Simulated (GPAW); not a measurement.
# WS2 (Tungstenite) (P6_3/mmc) in GPAW: relaxation of cell and atoms with r2SCAN+D4

Aim: the relaxation of cell and atoms of WS2 (Tungstenite) with r2SCAN+D4.

Program: GPAW 26.7.0. These are calculated values, not measurements. Logs are shortened: lines on timing, memory, paths and dates and some standing lists are left out, and cuts for length are marked. The log counts tension as positive stress, the text compression.

### 1 Starting point

It takes space group P6_3/mmc (No. 194, hexagonal). The conventional cell has a = 3.180 Å, b = 3.180 Å, c = 12.500 Å, α = 90.00°, β = 90.00°, γ = 120.00°. Around W (site symmetry -6m2) lie 6 S at 2.41 Å. Around S (site symmetry 3m) lie 3 W at 2.41 Å.

### 2 Relaxation of cell and atoms, r2SCAN+D4

Contents of run.py:

```python
from ase.calculators.mixing import SumCalculator
from ase.filters import FrechetCellFilter
from ase.io import read, write
from ase.optimize import BFGS
from dftd4.ase import DFTD4
from gpaw import GPAW, PW

atoms = read('WS2.cif')

calc = GPAW(mode=PW(600),
            xc='MGGA_X_R2SCAN+MGGA_C_R2SCAN',
            kpts={'size': (6, 6, 2), 'gamma': True},
            occupations={'name': 'fermi-dirac', 'width': 0.05},
            nbands=46,
            convergence={'density': 1e-05, 'energy': 1e-05},
            maxiter=150,
            txt='gpaw.txt')
atoms.calc = SumCalculator([calc, DFTD4(method='r2scan')])
opt = BFGS(FrechetCellFilter(atoms), trajectory='relax.traj', logfile='-')
done = opt.run(fmax=0.01, steps=60)
calc.write('gs.gpw')
write('result.traj', atoms)
print('Converged:', done)
print('Cell:', atoms.cell.cellpar().round(4))
print('Volume:', round(atoms.get_volume(), 4))
print(atoms.get_scaled_positions().round(5))
```

Contents of WS2.cif:

```cif
data_WS2
_cell_length_a 3.18000000
_cell_length_b 3.18000000
_cell_length_c 12.50000000
_cell_angle_alpha 90.00000000
_cell_angle_beta 90.00000000
_cell_angle_gamma 120.00000000
_space_group_name_H-M_alt 'P1'
_space_group_name_Hall 'P 1'
_space_group_IT_number 1
loop_
_space_group_symop_operation_xyz
'x,y,z'
loop_
_atom_site_label
_atom_site_type_symbol
_atom_site_symmetry_multiplicity
_atom_site_Wyckoff_symbol
_atom_site_fract_x
_atom_site_fract_y
_atom_site_fract_z
_atom_site_occupancy
W1 W 1 a 0.6666666667 0.3333333333 0.7500000000 1
W2 W 1 a 0.3333333333 0.6666666667 0.2500000000 1
S1 S 1 a 0.6666666667 0.3333333333 0.3750000000 1
S2 S 1 a 0.3333333333 0.6666666667 0.8750000000 1
S3 S 1 a 0.6666666667 0.3333333333 0.1250000000 1
S4 S 1 a 0.3333333333 0.6666666667 0.6250000000 1
```

Potentials or basis: GPAW PAW data sets (gpaw-data 1.2.1), pw.

Run with:

```console
OMP_NUM_THREADS=1 python run.py
```

gpaw.txt:

```text
__  _  _
 | _ |_)|_||  |
 |__||  | ||/\| - 26.7.0

Input parameters:
  mode=PW(ecut=600.0),
  convergence={'density': 1e-05, 'energy': 1e-05},
  kpts=MonkhorstPack(size=(6, 6, 2), gamma=True),
  maxiter=150,
  nbands=46,
  occupations=Occupations(name='fermi-dirac', width=0.05),
  xc=XC(name='MGGA_X_R2SCAN+MGGA_C_R2SCAN')

Diagonalizing LCAO Hamiltonian
Converting LCAO to pw mode

        S

           W
        S

           S
        W

           S

Atoms  # Å, Bohr magnetons
|   | symbol |         x |        y |         z |    initial magnetic moments |
|---|--------|-----------|----------|-----------|-----------------------------|
| 0 |      W |  1.590000 | 0.917987 |  9.375000 | ( 0.0000,  0.0000,  0.0000) |
| 1 |      W | -0.000000 | 1.835974 |  3.125000 | ( 0.0000,  0.0000,  0.0000) |
| 2 |      S |  1.590000 | 0.917987 |  4.687500 | ( 0.0000,  0.0000,  0.0000) |
| 3 |      S | -0.000000 | 1.835974 | 10.937500 | ( 0.0000,  0.0000,  0.0000) |
| 4 |      S |  1.590000 | 0.917987 |  1.562500 | ( 0.0000,  0.0000,  0.0000) |
| 5 |      S | -0.000000 | 1.835974 |  7.812500 | ( 0.0000,  0.0000,  0.0000) |

Unit cell  # Å
| periodic |         x |        y |         z |   lengths |     angles |
|----------|-----------|----------|-----------|-----------|------------|
|      yes |  3.180000 | 0.000000 |  0.000000 |  3.180000 |  90.000000 |
|      yes | -1.590000 | 2.753961 |  0.000000 |  3.180000 |  90.000000 |
|      yes |  0.000000 | 0.000000 | 12.500000 | 12.500000 | 120.000000 |

Number of symmetries: 12
Symmetry operations  # r_c * U_cc + t_c -> r_c
|    | kind |            matrix            |
|----|------|------------------------------|
|  0 |  σ   |  1, 1, 0,  0,-1, 0,  0, 0, 1 |
|  1 |  S6  |  1, 1, 0, -1, 0, 0,  0, 0,-1 |
|  2 |  E   |  1, 0, 0,  0, 1, 0,  0, 0, 1 |
|  3 |  C2  |  1, 0, 0, -1,-1, 0,  0, 0,-1 |
|  4 |  C2  |  0, 1, 0,  1, 0, 0,  0, 0,-1 |
|  5 |  C3  |  0, 1, 0, -1,-1, 0,  0, 0, 1 |
|  6 |  S6  |  0,-1, 0,  1, 1, 0,  0, 0,-1 |
|  7 |  σ   |  0,-1, 0, -1, 0, 0,  0, 0, 1 |
|  8 |  σ   | -1, 0, 0,  1, 1, 0,  0, 0, 1 |
|  9 |  i   | -1, 0, 0,  0,-1, 0,  0, 0,-1 |
| 10 |  C3  | -1,-1, 0,  1, 0, 0,  0, 0, 1 |
| 11 |  C2  | -1,-1, 0,  0, 1, 0,  0, 0,-1 |

BZ-sampling:
  Number of BZ points: 72
  Number of IBZ points: 14

  Monkhorst-Pack size: [6, 6, 2]
  Monkhorst-Pack shift: [0.08333333333333333, 0.08333333333333333, 0.25]

K-points  # in reciprocal-cell coordinates
|     |                                coordinates |     weight |
|-----|--------------------------------------------|------------|
|   0 | (  0.00000000,   0.00000000,   0.00000000) | 0.01388889 |
|   1 | (  0.00000000,   0.00000000,   0.50000000) | 0.01388889 |
|   2 | (  0.16666667,   0.00000000,   0.00000000) | 0.08333333 |
|   3 | (  0.16666667,   0.00000000,   0.50000000) | 0.08333333 |
|   4 | (  0.33333333,  -0.16666667,   0.00000000) | 0.08333333 |
|   5 | (  0.33333333,  -0.16666667,   0.50000000) | 0.08333333 |
|   6 | (  0.33333333,   0.00000000,   0.00000000) | 0.08333333 |
|   7 | (  0.33333333,   0.00000000,   0.50000000) | 0.08333333 |
|   8 | (  0.33333333,   0.33333333,   0.00000000) | 0.02777778 |
|   9 | (  0.33333333,   0.33333333,   0.50000000) | 0.02777778 |
| ... |                                            |            |
|  13 | (  0.50000000,   0.50000000,   0.50000000) | 0.04166667 |

Plane wave coefficients: 3673
Cutoff: 600.0 eV

Spin-components: 1 (collinear spins)
Bands:           46
Projectors:      32
Spin-degeneracy: 2
Datatype:        complex128
[... 159 lines left out ...]
Gap: 1.161 eV
Transition (v -> c):
  (s=0, k=0, n=25, [0.00, 0.00, 0.00]) -> (s=0, k=4, n=26, [0.33, -0.17, 0.00])
Direct/indirect transitions are different
Direct gap: 1.865 eV
Transition at: (s=0, k=8, n=25, [0.33, 0.33, 0.00])

Stress tensor  # eV/Ang^3
|         x |         y |         z |
|-----------|-----------|-----------|
| -0.001298 |  0.000000 |  0.000000 |
|  0.000000 | -0.001298 | -0.000000 |
|  0.000000 | -0.000000 | -0.002500 |

Forces  # eV/Ang
|        x |        y |        z |
|----------|----------|----------|
|  0.00000 |  0.00000 |  0.00004 |  # W    0
| -0.00000 |  0.00000 | -0.00004 |  # W    1
| -0.00000 | -0.00000 | -0.11214 |  # S    2
|  0.00000 |  0.00000 | -0.11211 |  # S    3
| -0.00000 |  0.00000 |  0.11211 |  # S    4
|  0.00000 |  0.00000 |  0.11214 |  # S    5

Diagonalizing LCAO Hamiltonian
Converting LCAO to pw mode

        S

           W
        S

           S
        W

           S

Atoms  # Å, Bohr magnetons
|   | symbol |        x |        y |         z |    initial magnetic moments |
|---|--------|----------|----------|-----------|-----------------------------|
| 0 |      W | 1.589566 | 0.917736 |  9.372830 | ( 0.0000,  0.0000,  0.0000) |
| 1 |      W | 0.000000 | 1.835473 |  3.124276 | ( 0.0000,  0.0000,  0.0000) |
| 2 |      S | 1.589566 | 0.917736 |  4.684919 | ( 0.0000,  0.0000,  0.0000) |
| 3 |      S | 0.000000 | 1.835473 | 10.933473 | ( 0.0000,  0.0000,  0.0000) |
| 4 |      S | 1.589566 | 0.917736 |  1.563634 | ( 0.0000,  0.0000,  0.0000) |
| 5 |      S | 0.000000 | 1.835473 |  7.812187 | ( 0.0000,  0.0000,  0.0000) |

Unit cell  # Å
| periodic |         x |        y |         z |   lengths |     angles |
|----------|-----------|----------|-----------|-----------|------------|
|      yes |  3.179132 | 0.000000 | -0.000000 |  3.179132 |  90.000000 |
|      yes | -1.589566 | 2.753209 |  0.000000 |  3.179132 |  90.000000 |
|      yes | -0.000000 | 0.000000 | 12.497106 | 12.497106 | 119.999999 |

Number of symmetries: 4
Symmetry operations  # r_c * U_cc + t_c -> r_c
|   | kind |            matrix            |
|---|------|------------------------------|
| 0 |  E   |  1, 0, 0,  0, 1, 0,  0, 0, 1 |
| 1 |  C2  |  0, 1, 0,  1, 0, 0,  0, 0,-1 |
| 2 |  σ   |  0,-1, 0, -1, 0, 0,  0, 0, 1 |
| 3 |  i   | -1, 0, 0,  0,-1, 0,  0, 0,-1 |
[... 219 lines left out ...]
           W
        S

           S
        W

           S

Atoms  # Å, Bohr magnetons
|   | symbol |        x |        y |         z |    initial magnetic moments |
|---|--------|----------|----------|-----------|-----------------------------|
| 0 |      W | 1.588600 | 0.917182 |  9.369484 | ( 0.0000,  0.0000,  0.0000) |
| 1 |      W | 0.000002 | 1.834359 |  3.123160 | ( 0.0000,  0.0000,  0.0000) |
| 2 |      S | 1.588601 | 0.917181 |  4.680777 | ( 0.0000,  0.0000,  0.0000) |
| 3 |      S | 0.000001 | 1.834360 | 10.927100 | ( 0.0000,  0.0000,  0.0000) |
| 4 |      S | 1.588601 | 0.917181 |  1.565543 | ( 0.0000,  0.0000,  0.0000) |
| 5 |      S | 0.000001 | 1.834360 |  7.811866 | ( 0.0000,  0.0000,  0.0000) |

Unit cell  # Å
| periodic |         x |         y |         z |   lengths |     angles |
|----------|-----------|-----------|-----------|-----------|------------|
|      yes |  3.177204 |  0.000001 |  0.000000 |  3.177204 |  90.000000 |
|      yes | -1.588602 |  2.751540 | -0.000000 |  3.177204 |  90.000000 |
|      yes |  0.000000 | -0.000000 | 12.492643 | 12.492643 | 119.999977 |

Number of symmetries: 4
Symmetry operations  # r_c * U_cc + t_c -> r_c
|   | kind |            matrix            |
|---|------|------------------------------|
| 0 |  E   |  1, 0, 0,  0, 1, 0,  0, 0, 1 |
| 1 |  C2  |  0, 1, 0,  1, 0, 0,  0, 0,-1 |
| 2 |  σ   |  0,-1, 0, -1, 0, 0,  0, 0, 1 |
| 3 |  i   | -1, 0, 0,  0,-1, 0,  0, 0,-1 |

BZ-sampling:
  Number of BZ points: 72
  Number of IBZ points: 26

  Monkhorst-Pack size: [6, 6, 2]
  Monkhorst-Pack shift: [0.08333333333333333, 0.08333333333333333, 0.25]

K-points  # in reciprocal-cell coordinates
|     |                                coordinates |     weight |
|-----|--------------------------------------------|------------|
|   0 | (  0.00000000,   0.00000000,   0.00000000) | 0.01388889 |
|   1 | (  0.00000000,   0.00000000,   0.50000000) | 0.01388889 |
|   2 | (  0.16666667,  -0.16666667,   0.00000000) | 0.02777778 |
|   3 | (  0.16666667,  -0.16666667,   0.50000000) | 0.02777778 |
|   4 | (  0.16666667,   0.00000000,   0.00000000) | 0.05555556 |
|   5 | (  0.16666667,   0.00000000,   0.50000000) | 0.05555556 |
|   6 | (  0.16666667,   0.16666667,   0.00000000) | 0.02777778 |
|   7 | (  0.16666667,   0.16666667,   0.50000000) | 0.02777778 |
|   8 | (  0.33333333,  -0.33333333,   0.00000000) | 0.02777778 |
|   9 | (  0.33333333,  -0.33333333,   0.50000000) | 0.02777778 |
| ... |                                            |            |
|  25 | (  0.50000000,   0.50000000,   0.50000000) | 0.01388889 |
[... 197 lines left out ...]
           W
        S

           S
        W

           S

Atoms  # Å, Bohr magnetons
|   | symbol |        x |        y |         z |    initial magnetic moments |
|---|--------|----------|----------|-----------|-----------------------------|
| 0 |      W | 1.588352 | 0.917038 |  9.369761 | ( 0.0000,  0.0000,  0.0000) |
| 1 |      W | 0.000002 | 1.834073 |  3.123253 | ( 0.0000,  0.0000,  0.0000) |
| 2 |      S | 1.588353 | 0.917038 |  4.680932 | ( 0.0000,  0.0000,  0.0000) |
| 3 |      S | 0.000001 | 1.834073 | 10.927440 | ( 0.0000,  0.0000,  0.0000) |
| 4 |      S | 1.588353 | 0.917038 |  1.565573 | ( 0.0000,  0.0000,  0.0000) |
| 5 |      S | 0.000001 | 1.834073 |  7.812082 | ( 0.0000,  0.0000,  0.0000) |

Unit cell  # Å
| periodic |         x |         y |         z |   lengths |     angles |
|----------|-----------|-----------|-----------|-----------|------------|
|      yes |  3.176708 |  0.000001 |  0.000000 |  3.176708 |  90.000000 |
|      yes | -1.588353 |  2.751110 | -0.000000 |  3.176708 |  90.000000 |
|      yes |  0.000000 | -0.000000 | 12.493014 | 12.493014 | 119.999970 |

Number of symmetries: 4
Symmetry operations  # r_c * U_cc + t_c -> r_c
|   | kind |            matrix            |
|---|------|------------------------------|
| 0 |  E   |  1, 0, 0,  0, 1, 0,  0, 0, 1 |
| 1 |  C2  |  0, 1, 0,  1, 0, 0,  0, 0,-1 |
| 2 |  σ   |  0,-1, 0, -1, 0, 0,  0, 0, 1 |
| 3 |  i   | -1, 0, 0,  0,-1, 0,  0, 0,-1 |

BZ-sampling:
  Number of BZ points: 72
  Number of IBZ points: 26

  Monkhorst-Pack size: [6, 6, 2]
  Monkhorst-Pack shift: [0.08333333333333333, 0.08333333333333333, 0.25]

K-points  # in reciprocal-cell coordinates
|     |                                coordinates |     weight |
|-----|--------------------------------------------|------------|
|   0 | (  0.00000000,   0.00000000,   0.00000000) | 0.01388889 |
|   1 | (  0.00000000,   0.00000000,   0.50000000) | 0.01388889 |
|   2 | (  0.16666667,  -0.16666667,   0.00000000) | 0.02777778 |
|   3 | (  0.16666667,  -0.16666667,   0.50000000) | 0.02777778 |
|   4 | (  0.16666667,   0.00000000,   0.00000000) | 0.05555556 |
|   5 | (  0.16666667,   0.00000000,   0.50000000) | 0.05555556 |
|   6 | (  0.16666667,   0.16666667,   0.00000000) | 0.02777778 |
|   7 | (  0.16666667,   0.16666667,   0.50000000) | 0.02777778 |
|   8 | (  0.33333333,  -0.33333333,   0.00000000) | 0.02777778 |
|   9 | (  0.33333333,  -0.33333333,   0.50000000) | 0.02777778 |
| ... |                                            |            |
|  25 | (  0.50000000,   0.50000000,   0.50000000) | 0.01388889 |
[... 927 lines left out ...]
Gap: 1.167 eV
Transition (v -> c):
  (s=0, k=0, n=25, [0.00, 0.00, 0.00]) -> (s=0, k=10, n=26, [0.33, -0.17, 0.00])
Direct/indirect transitions are different
Direct gap: 1.884 eV
Transition at: (s=0, k=16, n=25, [0.33, 0.33, 0.00])

Stress tensor  # eV/Ang^3
|         x |         y |         z |
|-----------|-----------|-----------|
| -0.007676 | -0.000000 | -0.000000 |
| -0.000000 | -0.007677 |  0.000000 |
| -0.000000 |  0.000000 | -0.008268 |

Forces  # eV/Ang
|        x |        y |        z |
|----------|----------|----------|
| -0.00001 |  0.00001 | -0.00030 |  # W    0
|  0.00001 | -0.00001 |  0.00030 |  # W    1
|  0.00000 | -0.00000 | -0.00920 |  # S    2
|  0.00000 | -0.00000 | -0.01003 |  # S    3
| -0.00000 |  0.00000 |  0.01003 |  # S    4
| -0.00000 |  0.00000 |  0.00920 |  # S    5

# Writing to gs.gpw (mode='')
```

Wall time 32 min (1 thread of Arm Neoverse V1, shared host); peak memory 1.2 GiB.

What came out:

| Property | Result |
| --- | --- |
| Free energy | -88.4857 eV |
| Relaxed volume | 18.16 Å³/atom |
| Relaxed cell | a = 3.173 Å, b = 3.173 Å, c = 12.500 Å, α = 90.00°, β = 90.00°, γ = 120.00° |
| Space group after relaxing (to 0.05 Å) | P6_3/mmc (No. 194) |
| Energy gained by relaxing | 0.3 meV/atom |
| Ionic steps | 7 |
| Pressure after relaxing | 0.0 GPa |
| Band gap on the k mesh | 1.17 eV, indirect (least direct gap 1.88 eV) |
| Dispersion energy per atom | -0.155 eV |

Forces on the atoms (eV/Å):
```
W    0.000  0.000  0.000
W    0.000  0.000  0.000
S    0.000  0.000 -0.002
S    0.000  0.000 -0.003
S    0.000  0.000  0.003
S    0.000  0.000  0.002
```

Step by step:
```
step  energy change (eV)  largest force (eV/Å)  pressure (GPa)  volume (Å³)
   1              0.0000                0.1047           -0.96       109.47
   2             -0.0009                0.0599           -0.68       109.38
   3             -0.0015                0.0173           -0.16       109.21
   4             -0.0015                0.0197           -0.12       109.18
   5             -0.0018                0.0099            0.08       108.97
   6             -0.0018                0.0007            0.04       108.97
   7             -0.0018                0.0025            0.02       108.98
```

Final structure:
```
W S
1.0
     3.17283    0.00000    0.00000
    -1.58641    2.74775    0.00000
     0.00000    0.00000   12.49995
W S
2 4
Direct
  0.66667 0.33333 0.75000
  0.33333 0.66667 0.25000
  0.66667 0.33333 0.37480
  0.33333 0.66667 0.87480
  0.66667 0.33333 0.12520
  0.33333 0.66667 0.62520
```

Caveat: the k mesh is coarse; the real-space grid changes only in steps as the cell moves; the PAW data sets were made with another functional, which shifts forces and pressure a little; spin-orbit coupling is left out, which moves the levels of the heavy elements. A k mesh can miss the band edges.
